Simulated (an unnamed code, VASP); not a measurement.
**NbH2 in VASP and in the unnamed code**

Contents of INCAR:

```
SYSTEM = NbH2
ALGO = Normal
EDIFF = 1E-7
ENCUT = 520
GGA = PE
ISIF = 2
ISMEAR = -1
LASPH = .True.
LCHARG = .False.
LREAL = .False.
LWAVE = .False.
NBANDS = 14
NELM = 80
PREC = Accurate
SIGMA = 0.05
```

Contents of KPOINTS:

```
k-points
0
Gamma
  10 10 10
  0 0 0
```

Contents of POSCAR:

```
NbH2
1.0
    0.0000000000      2.2815000000      2.2815000000
    2.2815000000      0.0000000000      2.2815000000
    2.2815000000      2.2815000000      0.0000000000
Nb H
1 2
Direct
    0.0167670000     -0.0073290000      0.0033760000
    0.7573930000      0.7398350000      0.7494910000
    0.2446520000      0.2526080000      0.2453520000
```

File input.yaml:

```yaml
crystal:
  lattice:
    - [0.0, 2.2815, 2.2815]
    - [2.2815, 0.0, 2.2815]
    - [2.2815, 2.2815, 0.0]
  atoms:
    - { symbol: Nb, position: [0.016767, -0.007329, 0.003376] }
    - { symbol: H, position: [0.757393, 0.739835, 0.749491] }
    - { symbol: H, position: [0.244652, 0.252608, 0.245352] }
hamiltonian:
  xc: pbe
  pseudopotentials: { kind: paw }
kpoints:
  mp_grid: { grid: [10, 10, 10] }
scf:
  occupations: { method: fermi_dirac, width: 0.05 }
output:
  forces: true
  stress: true
  eigenvalues: true
```

Change from the starting cell: atoms moved at random, drawn with an rms of 0.05 Å.

Alike in both runs: task single point; functional PBE; k mesh 10 × 10 × 10; occupations fermi-dirac, width 0.05 eV; no spin polarisation.

|  | VASP | unnamed code |
| --- | --- | --- |
| version | VASP 6.6.1 | unnamed code |
| potentials or method | VASP PAW PBE potentials, release 64 (Nb_sv, H) | unnamed-code PAW |
| plane-wave cutoff (eV) | 520 | 420 |
| valence electrons in the cell | 15 | 15 |

|  | VASP | unnamed code | unnamed code less VASP |
| --- | --- | --- | --- |
| gap on the k mesh at the Fermi level (eV) | none | none | - |
| pressure (GPa) | -0.6 | -0.2 | +0.46 |
| largest component of the traceless stress (GPa) | 1.28 | 1.29 | +0.004 |
| rms of the force components (eV/Å) | 0.195 | 0.195 | +0.0001 |

Atom by atom the forces differ by 0.000 eV/Å (rms over components). A gap of «none» marks a metal or a gap that the smearing closes. With one functional, cell and mesh, what is left measures potentials, basis and numerics.

Cost of the runs:

|  | VASP | unnamed code |
| --- | --- | --- |
| wall time | not given | 10 s |
| run on | 1 core | 2 threads |
| processor | AMD EPYC 7R43 (Zen 3) | Arm Neoverse N1 |
| launch command | `mpirun -np 1 vasp_std > vasp.out` | `dft run input.yaml --threads 2 --pin off --max-ram 5120MiB --backend cpu --events-out ev --progress --plain --runs-dir out` |

Each run was timed once on a host shared with other jobs, which can slow it. A run may also have computed things that aren't shown. The unnamed code was a development build.
